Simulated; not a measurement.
A plane-wave DFT run (scalar-relativistic PAW potentials unless the input names others): input and command.

```yaml
crystal:
  lattice:
    - [2.1479518828, 1.2401205978, 10.6271396768]
    - [-2.1479518828, 1.2401205978, 10.6271396768]
    - [0.0, -2.4802411955, 10.6271396768]
  atoms:
    - { symbol: Bi, position: [0.6117537459, 0.6117537459, 0.6117537459] }
    - { symbol: Bi, position: [0.3882462541, 0.3882462541, 0.3882462541] }
    - { symbol: Te, position: [0.2223746099, 0.2223746099, 0.2223746099] }
    - { symbol: Te, position: [0.7776253901, 0.7776253901, 0.7776253901] }
    - { symbol: S, position: [0.0, 0.0, 0.0] }
basis:
  ecutwfc: 420
kpoints:
  mp_grid: { grid: [1, 1, 1] }
hamiltonian:
  xc: pbe
scf:
  occupations: { method: gaussian, width: 0.02 }
  max_iter: 100
output:
  forces: true
  eigenvalues: true
  stress: true
```

```bash
dft run input.yaml --threads 1 --pin off --max-ram 2560MiB --backend cpu --events-out ev --progress --plain --runs-dir out
```

Abridged log:
```
Pseudopotentials: kind: paw
Pseudopotential: Bi, paw, valence charge 15, recommended cutoff 420 eV (normal)
Pseudopotential: Te, paw, valence charge 16, recommended cutoff 420 eV (normal)
Pseudopotential: S, paw, valence charge 6, recommended cutoff 420 eV (normal)
Functional definition: PBE
Crystal: 5 atoms, lattice volume = 169.846 Å³
Basis set: ecut = 420 eV, 3311 PW (Γ), FFT grids on a1−a3, a2−a3, a3, exchange–correlation on 60×60×150 points (8 copies of the dense FFT grid, shifted against one another)
Bands: 41, of which v1, the nominal top of the filled ones, is band 34 counted from 1 (33 counted from 0)
Symmetry: 12 space group operations
Space group: R-3m (ITA 166), of the structure as read, at distance tolerance 5.5e-5 Å
k-points: 1
Initial density: superposition of atomic densities (neutral atoms: chi_scale 0, normalization atom), corrected by the library's trained network
Initial wavefunctions: pseudopotential atomic-orbital guess
Functional: x = pbe(κ = 0.804, μ = 0.21951497), c = pbe(β = 0.06672455)
SCF iter   1: F=—  HF=-39639.538070 eV  |F-HF|=—  |Δ(HF+E_count)|=         —  Δρ=2.51e-2  dr2=2.18e0  ethr=1.77e-3  ⟨swp⟩=10.0  Hψ=180  notcnv=0
SCF iter   2: F=—  HF=-39639.139362 eV  |F-HF|=—  |Δ(HF+E_count)|=   3.99e-1  Δρ=1.21e-2  dr2=5.00e-1  ethr=1.77e-3  ⟨swp⟩=2.0  Hψ=64  notcnv=0  defer=1
SCF iter   3: F=—  HF=-39639.137763 eV  |F-HF|=—  |Δ(HF+E_count)|=   1.60e-3  Δρ=6.84e-3  dr2=2.85e-1  ethr=7.35e-4  ⟨swp⟩=2.0  Hψ=55  notcnv=0
automatic band count: iteration 3 solves 40 bands in place of 41: the levels show a gap, and the empty bands left out lie too high to hold charge; the band table lists the bands solved (type scf.n_extra_bands for more)
SCF iter   4: F=—  HF=-39639.153906 eV  |F-HF|=—  |Δ(HF+E_count)|=   1.61e-2  Δρ=3.74e-3  dr2=1.46e-1  ethr=4.20e-4  ⟨swp⟩=3.0  Hψ=55  notcnv=0  defer=2
SCF iter   5: F=—  HF=-39639.155633 eV  |F-HF|=—  |Δ(HF+E_count)|=   1.73e-3  Δρ=1.07e-3  dr2=3.58e-3  ethr=2.15e-4  ⟨swp⟩=2.0  Hψ=45  notcnv=0  defer=1
automatic band count: iteration 5 solves 39 bands in place of 40: the levels show a gap, and the empty bands left out lie too high to hold charge; the band table lists the bands solved (type scf.n_extra_bands for more)
SCF iter   6: F=—  HF=-39639.159515 eV  |F-HF|=—  |Δ(HF+E_count)|=   3.88e-3  Δρ=3.56e-4  dr2=3.76e-4  ethr=5.26e-6  ⟨swp⟩=2.0  Hψ=56  notcnv=0  defer=1
SCF iter   7: F=—  HF=-39639.160022 eV  |F-HF|=—  |Δ(HF+E_count)|=   5.07e-4  Δρ=8.91e-5  dr2=3.76e-5  ethr=5.53e-7  ⟨swp⟩=2.0  Hψ=56  notcnv=0  defer=1
SCF iter   8: F=—  HF=-39639.160140 eV  |F-HF|=—  |Δ(HF+E_count)|=   1.18e-4  Δρ=2.71e-5  dr2=2.17e-6  ethr=5.53e-8  ⟨swp⟩=2.0  Hψ=53  notcnv=0  defer=1
SCF iter   9: F=—  HF=-39639.160142 eV  |F-HF|=—  |Δ(HF+E_count)|=   1.78e-6  Δρ=8.27e-6  dr2=2.74e-7  ethr=3.19e-9  ⟨swp⟩=2.0  Hψ=62  notcnv=0  defer=1
SCF iter  10: F=-39639.160142 eV  HF=-39639.160142 eV  |F-HF|=5.16e-8  |Δ(HF+E_count)|=   3.31e-7  Δρ=2.67e-6  dr2=2.03e-8  ethr=1.47e-10  ⟨swp⟩=11.0  Hψ=188  notcnv=0
SCF 1 converged in 10 iterations: F = -39639.160142 eV  dr2 = 2.03e-8
SCF converged after 10 iterations
Free energy (F): -39639.160142 eV
Harris-Foulkes:  -39639.160142 eV  (|F-HF|=5.16e-8)
Internal energy: -39639.160142 eV  (E = F + TS)
E sigma→0 (E₀):  -39639.160142 eV
Fermi energy:    8.061923 eV
--- Forces (eV/Å), atoms counted from 1 ---
  atom   1  Bi     0.00000000     0.00000000     1.01395733
  atom   2  Bi     0.00000000     0.00000000    -1.01395733
  atom   3  Te     0.00000000     0.00000000     0.58065821
  atom   4  Te     0.00000000     0.00000000    -0.58065821
  atom   5  S      0.00000000     0.00000000     0.00000000
--- Stress (GPa, compression-positive) ---
       32.912455       0.000000       0.000000
        0.000000      32.912455       0.000000
        0.000000       0.000000       1.231798
  P = ⅓ Tr σ = 22.3522 GPa (223.522 kbar)
```

**Question.** What should be changed?

**Answer.** The fault is one k-point for a small cell (kpoints.mp_grid.grid: [12, 12, 12] → [1, 1, 1], the first being the value of the sound run). Setting it back cures it. The run converged all the same, with an energy at zero smearing 3.5 eV/atom above the reference's, pressure 22.35 GPa, largest force 1.014 eV/Å, gap on the mesh 0.49 eV, so convergence alone doesn't show that an input is right. A reference run from the same start on usual settings converged with pressure 0.00 GPa, largest force 0.002 eV/Å, gap on the mesh 0.62 eV.

Time: 1.2 s on 1 thread of Intel(R) Xeon(R) Platinum 8488C (Sapphire Rapids) (shared host), peak memory 0.36 GiB.